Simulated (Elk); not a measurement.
# DyAs under changes of volume

One of the cells (24.620 Å³/atom); the others are scaled copies at fixed shape and fractional positions:

```
CELL_PARAMETERS angstrom
0.00000 2.90914 2.90914
2.90914 0.00000 2.90914
2.90914 2.90914 0.00000
ATOMIC_POSITIONS crystal
Dy 0.00000 0.00000 0.00000
As 0.50000 0.50000 0.50000
```

- Program: Elk 11.2.3 (patched build)
- Functional: PBE
- Potentials or basis: APW+lo converged
- rgkmax: 10
- k mesh: 8 × 8 × 8
- Occupations: fermi-dirac, width 0.05 eV
- Spin: collinear spin, ferromagnetic start
- Seed fields in the spheres: [5.0, 0.0] a.u.

```csv
volume (Å³/atom),energy over the lowest point (meV/atom),moment (μB per cell)
22.689,32.50,4.84
23.172,12.50,4.83
23.655,0.00,4.90
24.620,194.08,4.90
25.103,?,?
25.586,199.65,4.89
```

**Question.** What does the run at 25.103 Å³/atom give?

**Answer.** Energy over the lowest point 195.12 meV/atom; moment 4.89 μB per cell.

The energies don't lie on one smooth curve, so no fit is given. The run at 24.620 Å³/atom lies farthest off, from a change of basis, grid or state.

Energies are extrapolated to zero smearing.

Caveats: no other magnetic states were tried; the magnetic or orbital state may not be the lowest; without U or exact exchange the f levels are misplaced, which can close gaps and shift moments and volumes; some core charge leaks from the spheres.

Cost: 6 timed runs behind this (PBE equation of state; inputs of 2 atoms) needed 1.9 to 2.9 min of wall time each (median 2.3 min), on 4 threads of Intel Xeon Platinum 8488C (Sapphire Rapids). Launch command: `OMP_NUM_THREADS=4 elk`. The hosts were shared with other jobs, which can slow a run.
